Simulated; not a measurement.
## InPt3 (Yixunite): the effect of functional

Crystal: InPt3 (Yixunite).

```
Pt In
1.0
     3.98800    0.00000    0.00000
     0.00000    3.98800    0.00000
     0.00000    0.00000    3.98800
Pt In
3 1
Direct
  0.50000 0.00000 0.50000
  0.00000 0.50000 0.50000
  0.50000 0.50000 0.00000
  0.00000 0.00000 0.00000
```

Alike in all runs:

- Program: an electronic-structure code
- Task: band structure
- Potentials or basis: all-electron LAPW, scalar-relativistic
- Cutoff: 241 eV
- Density cutoff: 964 eV
- Basis error allowed: 0.002 eV/atom
- k mesh: 7 × 7 × 7
- Occupations: fermi-dirac, width 0.05 eV
- Spin: no spin polarisation

One run gave: pressure 0.9 GPa. Which functional did it use?
A. r2SCAN
B. LDA
C. PBEsol

C.

```csv
functional,pressure (GPa)
PBEsol,0.9
LDA,-4.1
r2SCAN,4.6
```

Not every run made on this cell is shown here.

Wall times with 4 atoms in the input: LDA band structure, 24 s; PBEsol band structure, 25 s; r2SCAN band structure, 28 s. They ran on 2 threads of AMD EPYC 7R13 (Zen 3). This isn't a like-for-like benchmark. The hosts were shared with other jobs. The program was a development build.
